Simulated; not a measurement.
# CaF2: interstitial H, part 2 of 3

What does interstitial H do to the electrons of CaF2? The defect is relaxed in a supercell and its densities are compared with the perfect crystal's.

DFT PBE, scalar-relativistic, plane waves, PAW. Earlier steps stand in the parts before.

**4. The neutral defect**

input.yaml reads:

```yaml
crystal:
  lattice:
    - [-5.462, 5.462, 0.0]
    - [0.0, 5.462, 5.462]
    - [2.731, 8.193, -5.462]
  atoms:
    - { symbol: Ca, position: [0.0007316472, 0.0006681819, -0.000931792] }
    - { symbol: Ca, position: [0.667135834, 0.3333301352, 0.3337274817] }
    - { symbol: Ca, position: [0.3335258014, 0.6670345913, 0.6673322998] }
    - { symbol: Ca, position: [0.500414651, 0.5001979842, -0.000400333] }
    - { symbol: Ca, position: [0.1664361248, 0.8340902959, 0.3336230125] }
    - { symbol: Ca, position: [0.8336053274, 0.1671300254, 0.6666449417] }
    - { symbol: Ca, position: [0.0010309067, 0.5002727317, -0.0004298391] }
    - { symbol: Ca, position: [0.6670821635, 0.8340728489, 0.3336489079] }
    - { symbol: Ca, position: [0.3340053439, 0.1671797234, 0.6666314065] }
    - { symbol: Ca, position: [0.500289066, 0.0010971505, -0.0004312603] }
    - { symbol: Ca, position: [0.1667248721, 0.3336223116, 0.3342034889] }
    - { symbol: Ca, position: [0.8340676045, 0.6673369793, 0.6659162883] }
    - { symbol: F, position: [0.7942616141, 0.3302681402, 0.0822914901], spin: 0.2 }
    - { symbol: F, position: [0.4574288465, 0.6673771418, 0.4192028992], spin: 0.2 }
    - { symbol: F, position: [0.1254085515, 0.0007032823, 0.7498539033] }
    - { symbol: F, position: [0.2887865455, 0.8355732157, 0.0824457117], spin: 0.2 }
    - { symbol: F, position: [0.9582224741, 0.1665561532, 0.4172779136] }
    - { symbol: F, position: [0.6256266479, 0.5002159279, 0.7497484524] }
    - { symbol: F, position: [0.7944806297, 0.8355584565, 0.0824705833], spin: 0.2 }
    - { symbol: F, position: [0.4592617367, 0.1665861294, 0.4173274987] }
    - { symbol: F, position: [0.1259124482, 0.5002231402, 0.7496069083] }
    - { symbol: F, position: [0.2924195618, 0.3339656946, 0.0826177487] }
    - { symbol: F, position: [0.9581498756, 0.668027539, 0.4168027043] }
    - { symbol: F, position: [0.6253432366, 0.0008990768, 0.7496281525] }
    - { symbol: F, position: [0.3732665704, 0.0042021636, 0.2506357839], spin: 0.2 }
    - { symbol: F, position: [0.0420733841, 0.3338473389, 0.5833447067] }
    - { symbol: F, position: [0.7100508375, 0.6674423194, 0.9139038325], spin: 0.2 }
    - { symbol: F, position: [0.8786863806, 0.498433485, 0.2507749844], spin: 0.2 }
    - { symbol: F, position: [0.541996152, 0.8338589088, 0.5836790408] }
    - { symbol: F, position: [0.2094370458, 0.1675723485, 0.9161093854] }
    - { symbol: F, position: [0.3732011577, 0.4985630466, 0.2509597898], spin: 0.2 }
    - { symbol: F, position: [0.0418577206, 0.8338672077, 0.5836185797] }
    - { symbol: F, position: [0.7082210086, 0.1674008414, 0.9160184985] }
    - { symbol: F, position: [0.8749148649, 0.0008198417, 0.2506105677] }
    - { symbol: F, position: [0.5422229084, 0.3337017976, 0.5833606766] }
    - { symbol: F, position: [0.2093204348, 0.6663764175, 0.9162902583] }
    - { symbol: H, position: [0.5836812534, 0.6672014698, 0.1663366572], spin: 0.72 }
magnetization:
  spin_polarized: true
basis:
  ecutwfc: 420
  fft_grid_basis: typed
kpoints:
  mp_grid: { grid: [2, 2, 2] }
hamiltonian:
  xc: pbe
scf:
  occupations: { method: gaussian, width: 0.05 }
output:
  forces: true
  stress: false
  eigenvalues: true
  bader: true
  write_density: true
  volumetric_format: npy
  populations: true
```

Run with:

```sh
$ dft run input.yaml --threads 4 --pin off --max-ram 10240MiB --backend cpu --events-out ev --progress --plain --runs-dir out
```

Log:

```text
Warning: RAYON_NUM_THREADS=4 ignored (pool sized by the plan → 4); use --threads N
Engine: dft, aarch64-unknown-linux-gnu
Pseudopotentials: kind: paw
Pseudopotential: Ca, paw, valence charge 10, recommended cutoff 420 eV (normal), Ca.paw
Pseudopotential: F, paw, valence charge 7, recommended cutoff 420 eV (normal), F.paw
Pseudopotential: H, paw, valence charge 1, recommended cutoff 420 eV (normal), H.paw
Functional definition: PBE
  parameter kappa = 0.804
  parameter beta = 0.06672455060314922
  exchange = pbe_x(kappa = kappa, mu = beta*pi^2/3)
  correlation = pbe_c(beta = beta)
Crystal: 37 atoms, lattice volume = 488.851 Å³
Basis set: ecut = 420 eV, 9549 PW (Γ), exchange–correlation on 108×108×144 points (8 copies of the dense FFT grid, shifted against one another)
Bands: 183, of which v1, the nominal top of the filled ones, is band 145 counted from 1 (144 counted from 0)
Symmetry: 1 space group operations
Space group: P1 (ITA 1), of the structure as read, at distance tolerance 7.9e-5 Å
Magnetic group: BNS 1.1 (UNI 1), of the structure as read, at distance tolerance 7.9e-5 Å
k-points: 8
Non-local potential: Ca, projectors of the file, l = 0: 3, l = 1: 2, l = 2: 2
Non-local potential: F, projectors of the file, l = 0: 2, l = 1: 2, l = 2: 1
Non-local potential: H, projectors of the file, l = 0: 2, l = 1: 1
PAW form: soft (Blöchl's): semilocal exchange-correlation on the pseudo side does not see the compensation charge
PAW one-centre angular grid: Ca, 110 points (default); XC on 64 Gauss nodes
PAW one-centre angular grid: F, 110 points (default); XC on 64 Gauss nodes
PAW one-centre angular grid: H, 110 points (default); XC on 64 Gauss nodes
Initial density: superposition of atomic densities (chi_scale 0.1, normalization cell, long waves kept (reshape's long-wave potential 0.07 eV rms))
Starting moments: Σ|m| = 2.32 μB on 9 of 37 sites
Initial wavefunctions: pseudopotential atomic-orbital guess
Functional: x = pbe(κ = 0.804, μ = 0.2195149727645171), c = pbe(β = 0.06672455060314922)
SCF iter   1: F=—  HF=-41327.254634 eV  |F-HF|=—  |Δ(HF+E_count)|=         —  Δρ=8.28e-2 (↑8.28e-2 ↓7.72e-2)  dr2=1.23e2  dr2_m=2.05e-1  M=1.000 μB ∫|m|=1.277 μB  β_m=0.30  ethr=3.10e-3  ⟨swp⟩=12.0  Hψ=17129  notcnv=0
preconditioner: auto → Resta (q_TF=auto, 2.499 Å⁻¹)  ε∞=4.1  [insulator: Δε(μ)=1.742 eV  Ē_g=15.488 eV  σ=0.050 eV  W_gap=1.00  n_scr=112 (ndim 8)  ℏωp=27.3 eV  f_vac=0.000  D(μ)=0.00/eV (n_scr^D=0)  ε∞_Penn≈4.1]
spin=Collinear: Resta preconditioning applied to the charge; magnetization (m = ρ↑ − ρ↓) channel mixes plain (no charge-response kernel on spin).
SCF iter   2: F=—  HF=-41299.026909 eV  |F-HF|=—  |Δ(HF+E_count)|=    2.82e1  Δρ=2.86e-2 (↑2.86e-2 ↓2.65e-2)  dr2=2.15e1  dr2_m=1.50e-1  M=1.000 μB ∫|m|=1.168 μB  β_m=0.30  ethr=3.10e-3  ⟨swp⟩=5.0  Hψ=6250  notcnv=0  defer=475
SCF iter   3: F=—  HF=-41293.021075 eV  |F-HF|=—  |Δ(HF+E_count)|=    6.01e0  Δρ=1.61e-2 (↑1.51e-2 ↓1.61e-2)  dr2=6.70e0  dr2_m=9.14e-2  M=1.000 μB ∫|m|=1.129 μB  β_m=0.30  ethr=3.10e-3  ⟨swp⟩=5.3  Hψ=5898  notcnv=0  defer=487
SCF iter   4: F=—  HF=-41290.804726 eV  |F-HF|=—  |Δ(HF+E_count)|=    2.22e0  Δρ=9.14e-3 (↑8.10e-3 ↓9.14e-3)  dr2=7.89e-1  dr2_m=5.48e-2  M=1.000 μB ∫|m|=1.097 μB  β_m=0.30  ethr=2.32e-3  ⟨swp⟩=5.9  Hψ=6916  notcnv=0  defer=481
SCF iter   5: F=—  HF=-41290.735299 eV  |F-HF|=—  |Δ(HF+E_count)|=   6.94e-2  Δρ=4.80e-3 (↑4.80e-3 ↓3.95e-3)  dr2=2.06e-1  dr2_m=2.98e-2  M=1.000 μB ∫|m|=1.085 μB  β_m=0.30  ethr=2.73e-4  ⟨swp⟩=4.9  Hψ=4996  notcnv=0  defer=484
SCF iter   6: F=—  HF=-41290.821620 eV  |F-HF|=—  |Δ(HF+E_count)|=   8.63e-2  Δρ=2.92e-3 (↑2.92e-3 ↓2.07e-3)  dr2=3.36e-2  dr2_m=1.71e-2  M=1.000 μB ∫|m|=1.072 μB  β_m=0.30  ethr=7.12e-5  ⟨swp⟩=2.8  Hψ=3954  notcnv=0  defer=483
SCF iter   7: F=—  HF=-41290.859323 eV  |F-HF|=—  |Δ(HF+E_count)|=   3.77e-2  Δρ=2.30e-3 (↑1.50e-3 ↓2.30e-3)  dr2=2.56e-2  dr2_m=1.01e-2  M=1.000 μB ∫|m|=1.063 μB  β_m=0.30  ethr=1.16e-5  ⟨swp⟩=2.0  Hψ=4945  notcnv=0  defer=483
Mixer restart at iter 7: flushing history
spin-set hold released at iteration 7 (site moments contracting): the magnetisation degrees of freedom join the quasi-Newton model from the next iteration; the mixer history was flushed
SCF iter   8: F=—  HF=-41290.861803 eV  |F-HF|=—  |Δ(HF+E_count)|=   2.48e-3  Δρ=1.43e-3 (↑1.14e-3 ↓1.43e-3)  dr2=8.01e-3  dr2_m=5.71e-3  M=1.000 μB ∫|m|=1.057 μB  β_m=0.53  ethr=8.86e-6  ⟨swp⟩=2.0  Hψ=3770  notcnv=0  defer=483
SCF iter   9: F=—  HF=-41290.871374 eV  |F-HF|=—  |Δ(HF+E_count)|=   9.57e-3  Δρ=5.14e-4 (↑4.17e-4 ↓5.14e-4)  dr2=1.10e-3  dr2_m=7.11e-4  M=1.000 μB ∫|m|=1.045 μB  β_m=0.64  ethr=2.77e-6  ⟨swp⟩=2.5  Hψ=4910  notcnv=0  defer=483
SCF iter  10: F=—  HF=-41290.874080 eV  |F-HF|=—  |Δ(HF+E_count)|=   2.71e-3  Δρ=6.82e-5 (↑6.68e-5 ↓6.82e-5)  dr2=9.32e-5  dr2_m=5.85e-6  M=1.000 μB ∫|m|=1.038 μB  β_m=0.82  ethr=3.82e-7  ⟨swp⟩=2.6  Hψ=4996  notcnv=0  defer=483
SCF iter  11: F=—  HF=-41290.874162 eV  |F-HF|=—  |Δ(HF+E_count)|=   8.25e-5  Δρ=2.02e-5 (↑2.02e-5 ↓1.68e-5)  dr2=5.43e-6  dr2_m=1.88e-7  M=1.000 μB ∫|m|=1.037 μB  β_m=0.91  ethr=3.22e-8  ⟨swp⟩=2.4  Hψ=5284  notcnv=0  defer=483
SCF iter  12: F=—  HF=-41290.874168 eV  |F-HF|=—  |Δ(HF+E_count)|=   5.39e-6  Δρ=1.59e-5 (↑1.51e-5 ↓1.59e-5)  dr2=2.81e-6  dr2_m=1.20e-8  M=1.000 μB ∫|m|=1.037 μB  β_m=0.78  ethr=1.88e-9  ⟨swp⟩=2.6  Hψ=4643  notcnv=0  defer=482
SCF iter  13: F=—  HF=-41290.874167 eV  |F-HF|=—  |Δ(HF+E_count)|=   4.35e-7  Δρ=3.70e-6 (↑3.70e-6 ↓3.01e-6)  dr2=1.56e-7  dr2_m=2.67e-9  M=1.000 μB ∫|m|=1.037 μB  β_m=0.86  ethr=9.72e-10  ⟨swp⟩=2.0  Hψ=4650  notcnv=0  defer=482
iter 14 met the thresholds in force, and the SCF goes on: an eigenvalue changes by 0.28 meV, over its tolerance of 0.05 meV (output.eigenvalues, Limitations)
SCF iter  14: F=-41290.874167 eV  HF=-41290.874167 eV  |F-HF|=1.06e-8  |Δ(HF+E_count)|=   9.90e-8  Δρ=6.42e-7 (↑5.88e-7 ↓6.42e-7)  dr2=5.19e-9  dr2_m=2.17e-10  M=1.000 μB ∫|m|=1.037 μB  β_m=0.93  ethr=3.46e-11  ⟨swp⟩=15.4  Hψ=16417  notcnv=0
iter 15 met the thresholds in force, and the SCF goes on: an eigenvalue changes by 0.07 meV, over its tolerance of 0.05 meV (output.eigenvalues, Limitations)
SCF iter  15: F=-41290.874167 eV  HF=-41290.874167 eV  |F-HF|=1.31e-10  |Δ(HF+E_count)|=   1.37e-8  Δρ=3.35e-7 (↑3.18e-7 ↓3.35e-7)  dr2=1.23e-9  dr2_m=3.33e-11  M=1.000 μB ∫|m|=1.037 μB  β_m=1.00  ethr=1.80e-12  ⟨swp⟩=1.0  Hψ=7557  notcnv=0
Mixer restart at iter 15: flushing history
SCF iter  16: F=-41290.874167 eV  HF=-41290.874167 eV  |F-HF|=4.19e-9  |Δ(HF+E_count)|=   2.02e-9  Δρ=6.14e-7 (↑6.14e-7 ↓6.10e-7)  dr2=4.58e-9  dr2_m=1.13e-11  M=1.000 μB ∫|m|=1.037 μB  ethr=1.00e-12  ⟨swp⟩=1.0  Hψ=7558  notcnv=0
SCF 1 converged in 16 iterations: F = -41290.874167 eV  dr2 = 4.58e-9
SCF converged after 16 iterations
an eigenvalue changed by more than its tolerance at an iteration that met the thresholds in force, so the SCF went on 2 times, its first undamped step at iteration 15: the last check found none over its tolerance
Magnetization: 1.0000 μB (145.0000 up, 144.0000 down)
Absolute magnetization: 1.0379 μB (∫|ρ↑−ρ↓|, with the PAW one-centre terms)
Spin contamination: 0.0018 ħ² per cell (⟨S²⟩ above its minimum at these occupations)
Per-site moments (μB) at R_I (Å): [(0.001544327571463231, 0.9657588565592786), (0.0004990484766740916, 0.9731873365766327), (0.0005067517355004447, 0.9683106525478957), (0.0005222077502959462, 0.9736002864731704), (0.0005096601972819081, 0.973773681588291), (3.4450777512687264e-6, 0.973141897802415), (0.0005131324541445536, 0.974031908821416), (0.0005018893652604108, 0.9735851493093169), (3.4628190849725957e-6, 0.9728955077177206), (0.0005117954550616213, 0.9736228411172786), (0.0015352537351508253, 0.9657446374048131), (0.0005143678638029709, 0.9677566528267153), (0.020797635657926538, 0.9657588565592786), (0.020758374432350443, 0.9683106525478957), (3.652824970608526e-6, 0.972544008861608), (0.020887265476261303, 0.966335005859098), (0.00020599528169645915, 0.973141897802415), (8.409415259474675e-5, 0.9743594117624085), (0.020743118735334614, 0.9661493472696552), (0.00020638226811140148, 0.9728955077177206), (8.47509264891986e-5, 0.9741214159288712), (0.00022614589800806377, 0.9736002864731704), (0.00026427947912384153, 0.9721528625375575), (9.214698136758826e-5, 0.9738794832841546), (0.02070783823763055, 0.9657446374048131), (3.666335051722521e-6, 0.9722589505018894), (0.02098575623909145, 0.9677566528267153), (0.020637984955558398, 0.9664254260219839), (8.506215328025075e-5, 0.9738194300263056), (0.00020635641611905836, 0.973574242238418), (0.020755478865787647, 0.9662929534801096), (8.431305702425442e-5, 0.9738487825227871), (0.00020644918007642636, 0.9731673713289517), (0.00022693219900585702, 0.9731873365766327), (9.080940067047961e-5, 0.9741792398753668), (0.0002652091298262956, 0.9715453021582564), (0.7228400393048595, 0.9851046565753404)]
Free energy (F): -41290.874167 eV
Harris-Foulkes:  -41290.874167 eV  (|F-HF|=4.19e-9)
Internal energy: -41290.874167 eV  (E = F + TS)
E sigma→0 (E₀):  -41290.874167 eV
Fermi energy:    6.544473 eV
--- Per-component energies (eV) ---
  E_band       = -2223.428965
  E_kinetic    = 8342.118412
  E_local      = -21387.730920  (includes V_loc(G=0)·N_el)
  E_nonlocal   = 2523.174831
  E_hartree    = 7608.487478
  E_xc         = -3597.522534
  E_vxc        = -4555.001372  (∫ρ·V_xc dr)
  E_paw        = -15115.570866  (= ΣΔE_a)
  E_vpaw       = -2363.012879  (= ΣTr[D̂ρ^β])
  E_aug_tail   = 0.048231  (compensation charges beyond the density's cutoff)
  E_ewald      = -19663.878800
  E_smearing   = -0.000000  (= −TS)
  E_closure    = -0.000000  (closes the sum)
  Σ components = -41290.874167   (vs F -41290.874167, Δ=0.00e0)
--- Forces (eV/Å), atoms counted from 1 ---
  atom   1  Ca    -0.00131738     0.00065737    -0.00320423
  atom   2  Ca    -0.00136494    -0.00182852    -0.01437859
  atom   3  Ca    -0.00151987    -0.00102009     0.00060658
  atom   4  Ca     0.00205734    -0.01434227    -0.00116246
  atom   5  Ca     0.01463628    -0.00055009     0.00244960
  atom   6  Ca    -0.00040577    -0.00137721     0.00209179
  atom   7  Ca    -0.01595455     0.00226786    -0.00334726
  atom   8  Ca    -0.00283931     0.01524071     0.00351815
  atom   9  Ca     0.00018762    -0.00141920     0.00026296
  atom  10  Ca    -0.00159903    -0.00119236     0.01575237
  atom  11  Ca    -0.00044787     0.00011281     0.00429796
  atom  12  Ca     0.00025485    -0.00122497    -0.00056393
  atom  13  F     -0.00232609    -0.00163153     0.00466416
  atom  14  F      0.00200110     0.00034939    -0.00327737
  atom  15  F      0.00192709     0.00191273    -0.00520399
  atom  16  F     -0.00483858    -0.00024029     0.00416667
  atom  17  F     -0.00286211    -0.00246196     0.00490942
  atom  18  F      0.00496132     0.00536154    -0.00173963
  atom  19  F      0.00069012    -0.00502472     0.00444421
  atom  20  F     -0.00276679    -0.00427885     0.00477980
  atom  21  F      0.00844028     0.00616647    -0.00338177
  atom  22  F     -0.00185727    -0.00279838    -0.00053960
  atom  23  F     -0.00064262     0.00120100    -0.00030188
  atom  24  F      0.00229179     0.00421444    -0.00780264
  atom  25  F      0.00529502     0.00340698    -0.00672449
  atom  26  F     -0.00168080    -0.00229079     0.00338040
  atom  27  F     -0.00218984    -0.00370458    -0.00177971
  atom  28  F      0.00632300     0.00431573    -0.00320303
  atom  29  F     -0.00593073    -0.00561223     0.00432379
  atom  30  F      0.00262642     0.00164953    -0.00214388
  atom  31  F      0.00071911     0.00342277    -0.00238726
  atom  32  F     -0.00403718    -0.00606687     0.00360231
  atom  33  F      0.00261040     0.00607079    -0.00172847
  atom  34  F     -0.00056981     0.00032169    -0.00464296
  atom  35  F     -0.00079526    -0.00165667     0.00427634
  atom  36  F      0.00065224    -0.00019403     0.00166333
  atom  37  H      0.00027464     0.00225566    -0.00167952
  max |Σ_I F_I| component: 1.19e-5 eV/Å
--- Band table (eV; the first three rows and the last of 16) ---
[... 4 lines left out ...]
--- Löwdin populations: 37 sites ---
  site symbol       q [e]    m [muB]
     0     Ca      8.2578     0.0007
     1     Ca      8.2631     0.0033
     2     Ca      8.2588     0.0002
     3     Ca      8.2631     0.0033
     4     Ca      8.2631     0.0033
     5     Ca      8.2592     0.0000
     6     Ca      8.2631     0.0033
     7     Ca      8.2631     0.0033
     8     Ca      8.2592     0.0000
     9     Ca      8.2631     0.0033
    10     Ca      8.2578     0.0007
    11     Ca      8.2587     0.0002
    12      F      7.7599     0.0172
    13      F      7.7600     0.0171
    14      F      7.7677     0.0000
    15      F      7.7598     0.0173
    16      F      7.7671     0.0003
    17      F      7.7675     0.0001
    18      F      7.7599     0.0171
    19      F      7.7671     0.0003
    20      F      7.7675     0.0001
    21      F      7.7669     0.0004
    22      F      7.7671     0.0003
    23      F      7.7674     0.0001
    24      F      7.7599     0.0171
    25      F      7.7677     0.0000
    26      F      7.7598     0.0173
    27      F      7.7599     0.0170
    28      F      7.7675     0.0001
    29      F      7.7671     0.0003
    30      F      7.7599     0.0171
    31      F      7.7675     0.0001
    32      F      7.7671     0.0003
    33      F      7.7669     0.0004
    34      F      7.7674     0.0001
    35      F      7.7671     0.0003
    36      H      1.0502     0.8357
  spilling = 0.008526 (of n_electrons = 289.000000)
--- Bader charges: 37 sites ---
  site symbol  charge [e]  shift [e]    m [muB]
     0     Ca      1.6619     0.0005     0.0027
     1     Ca      1.6622     0.0005     0.0024
     2     Ca      1.6627     0.0005     0.0009
     3     Ca      1.6622     0.0005     0.0024
     4     Ca      1.6623     0.0005     0.0024
     5     Ca      1.6631     0.0005     0.0000
     6     Ca      1.6622     0.0005     0.0024
     7     Ca      1.6623     0.0005     0.0024
     8     Ca      1.6631     0.0005     0.0000
     9     Ca      1.6622     0.0005     0.0024
    10     Ca      1.6619     0.0005     0.0026
    11     Ca      1.6627     0.0005     0.0009
    12      F     -0.8302     0.0002     0.0280
    13      F     -0.8303     0.0002     0.0279
    14      F     -0.8317     0.0003     0.0000
    15      F     -0.8302     0.0002     0.0281
    16      F     -0.8313     0.0003     0.0003
    17      F     -0.8315     0.0003     0.0001
    18      F     -0.8302     0.0002     0.0279
    19      F     -0.8313     0.0003     0.0003
    20      F     -0.8315     0.0003     0.0001
    21      F     -0.8313     0.0003     0.0003
    22      F     -0.8313     0.0003     0.0003
    23      F     -0.8314     0.0003     0.0001
    24      F     -0.8302     0.0002     0.0279
    25      F     -0.8317     0.0003     0.0000
    26      F     -0.8303     0.0002     0.0282
    27      F     -0.8303     0.0002     0.0278
    28      F     -0.8315     0.0003     0.0001
    29      F     -0.8313     0.0003     0.0003
    30      F     -0.8302     0.0002     0.0279
    31      F     -0.8315     0.0003     0.0001
    32      F     -0.8313     0.0003     0.0003
    33      F     -0.8313     0.0003     0.0003
    34      F     -0.8314     0.0003     0.0001
    35      F     -0.8313     0.0003     0.0003
    36      H     -0.0042     0.0000     0.7519
  estimated error of the sums over rays = 2.3e-4 e
```

It took 2 min on 4 threads of Arm Neoverse V1, shared host; peak memory 2.5 GiB.

Spin density, up less down.

Spin density, up less down in a lattice plane of the grid's cell (edges 7.72 and 10.22 Å, at 0.666 of the third edge), which holds Ca and F and H.

Ten even steps from ' ' (0.00 e/Å³) to '@' (0.90 e/Å³):
```
                                    
                                    
                                    
                                    
                                    
                                    
                                    
                                    
                                    
                                    
                                    
                                    
                                    
                                    
                    ..              
                  ::**==            
                  ..**@@::          
                    ..::..          
                                    
                                    
```
Columns run along the first of these edges and rows up along the second, over one cell in 18 and 20 even steps from the bottom left corner. Atoms in the plane (fractional): Ca at (0.33, 0.67), Ca at (0.83, 0.67), F at (0.46, 0.42), F at (0.96, 0.42), F at (0.71, 0.91), F at (0.21, 0.92), H at (0.58, 0.17).

What does the spin density show?

The supercell carries 1.0 μB.
The unpaired spin is localised: over 95 % lies on the atoms within 3.2 Å of the site, which are 40 % of all atoms; mostly on the H atom at the site (75 %).

Density of the defect cell less that of the perfect one in a lattice plane of the grid's cell (edges 7.72 and 10.22 Å, at 0.666 of the third edge), which holds Ca and F and H.

Ten even steps from '0' (-0.63 e/Å³) to '9' (0.98 e/Å³):
```
333234333333013333
333344333333475433
333344333333455433
333333333333334333
333334433333333333
333333443333333333
333333344333333444
333333333333333444
333333333333333333
333333344433333333
433333347543333334
443333330233333333
333333333233333333
333333333333333333
333333334444433333
333333334586443333
333333334489543333
333333333445443333
333333333334443333
333333333333333333
```
Columns run along the first of these edges and rows up along the second, over one cell in 18 and 20 even steps from the bottom left corner. Atoms in the plane (fractional): Ca at (0.33, 0.67), Ca at (0.83, 0.67), F at (0.46, 0.42), F at (0.96, 0.42), F at (0.71, 0.91), F at (0.21, 0.92), H at (0.58, 0.17).

[end of part 2 of 3]
